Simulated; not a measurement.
# Na$_{2}$Se: settings compared

Run with:

```bash
dft run input.yaml --threads 1 --pin off --max-ram 2560MiB --backend cpu --events-out ev --progress --plain --runs-dir out
```

The input file (plane waves):

```yaml
crystal:
  lattice:
    - [0.0, 3.437699, 3.437699]
    - [3.437699, 0.0, 3.437699]
    - [3.437699, 3.437699, 0.0]
  atoms:
    - { symbol: Na, position: [0.25, 0.25, 0.25] }
    - { symbol: Na, position: [0.75, 0.75, 0.75] }
    - { symbol: Se, position: [0.0, 0.0, 0.0] }
  symmetry: { tolerance: 0.0003 }
kpoints:
  mp_grid: { grid: [5, 5, 5], shift: [0, 0, 0] }
magnetization:
  spin_polarized: false
scf:
  occupations: { method: fermi_dirac }
hamiltonian:
  pseudopotentials: { kind: paw }
  xc: pbe
basis:
  ecutwfc: 420
output:
  forces: true
  stress: true
  eigenvalues: true
  write_density: true
  write_potential: true
  elf: true
  volumetric_format: npy
```

Origin of the cell: a database entry, scaled a little.

The smearing width isn't typed, so it takes its default of 0.1 eV.

Output of this run (shortened):

```
SCF iter   1: F=—  HF=-8445.129687 eV  Δρ=3.02e-4  dr2=1.25e-4
SCF iter   2: F=—  HF=-8445.128583 eV  Δρ=4.71e-4  dr2=4.48e-4
SCF iter   3: F=—  HF=-8445.128497 eV  Δρ=2.79e-4  dr2=1.57e-4
SCF iter   4: F=—  HF=-8445.128474 eV  Δρ=1.03e-4  dr2=9.59e-6
SCF iter   5: F=—  HF=-8445.128415 eV  Δρ=6.77e-5  dr2=6.85e-6
SCF iter   6: F=—  HF=-8445.128413 eV  Δρ=1.82e-5  dr2=5.12e-7
SCF iter   7: F=-8445.128413 eV  HF=-8445.128413 eV  Δρ=5.05e-6  dr2=4.20e-8
SCF 1 converged in 7 iterations: F = -8445.128413 eV  dr2 = 4.20e-8
SCF converged after 7 iterations
Free energy (F): -8445.128413 eV
Harris-Foulkes:  -8445.128413 eV  (|F-HF|=3.36e-8)
Internal energy: -8445.128403 eV  (E = F + TS)
E sigma→0 (E₀):  -8445.128408 eV
Entropy (-TS):   -0.000010 eV (-0.003 meV/atom)
Fermi energy:    3.655726 eV
--- Per-component energies (eV) ---
  E_band       = -865.339068
  E_kinetic    = 361.192485
  E_local      = -5487.983225  (includes V_loc(G=0)·N_el)
  E_nonlocal   = -365.858197
  E_hartree    = 2343.704197
  E_xc         = -183.290327
  E_vxc        = -199.835986  (∫ρ·V_xc dr)
  E_paw        = -2437.411037  (= ΣΔE_a)
  E_vpaw       = 139.748964  (= ΣTr[D̂ρ^β])
  E_aug_tail   = -0.000632  (compensation charges beyond the density's cutoff)
  E_ewald      = -2675.481667
  E_smearing   = -0.000010  (= −TS)
  Σ components = -8445.128413   (vs F -8445.128413, Δ=0.00e0)
--- Forces (eV/Å), atoms counted from 1 ---
  atom   1  Na    -0.000000    -0.000000     0.000000
  atom   2  Na    -0.000000    -0.000000     0.000000
  atom   3  Se    -0.000000     0.000000     0.000000
  max |Σ_I F_I| component: 9.25e-18 eV/Å
--- Stress (GPa, compression-positive) ---
       -0.268601       0.000000      -0.000000
        0.000000      -0.268601      -0.000000
       -0.000000       0.000000      -0.268601
  P = ⅓ Tr σ = -0.2686 GPa (-2.686 kbar)
```

The same input was run again with these changes:

1. `kpoints.mp_grid.grid` [5, 5, 5] → [4, 4, 4]; `hamiltonian.xc` pbe → pbesol
2. `basis.ecutwfc` 420 → "18.4 Ry"
3. `kpoints.mp_grid.grid` [5, 5, 5] → [3, 3, 3]; `basis.ecutwfc` 420 → "33.1 Ry"
4. `scf.occupations` { method: fermi_dirac } → { method: fixed }; `scf.max_iter` default → 75

```csv
run,end,SCF iterations,P (GPa),max force component (eV/Å),moment (μB),ΔE(σ→0) (meV/atom)
base,converged,7,-0.27,0.000,–,0
1,converged,6,-1.02,0.000,–,–
2,converged,6,-0.32,0.000,–,408.52
3,converged,8,-0.18,0.000,–,12.48
4,converged,7,-0.27,0.000,–,0.00
```

Energies are compared only where functional, datasets, charge and starting cell are the same.

Not properties of the system: run 1 (too coarse or loose: `kpoints.mp_grid.grid` = [4, 4, 4]), run 2 (too coarse or loose: `basis.ecutwfc` = "18.4 Ry"), run 3 (too coarse or loose: `kpoints.mp_grid.grid` = [3, 3, 3]).

Run 2: the cutoff lies below the datasets' advice.

Time of the base run: 4.1 s of wall time on 1 CPU thread(s) of a shared host, from the program's own first density.
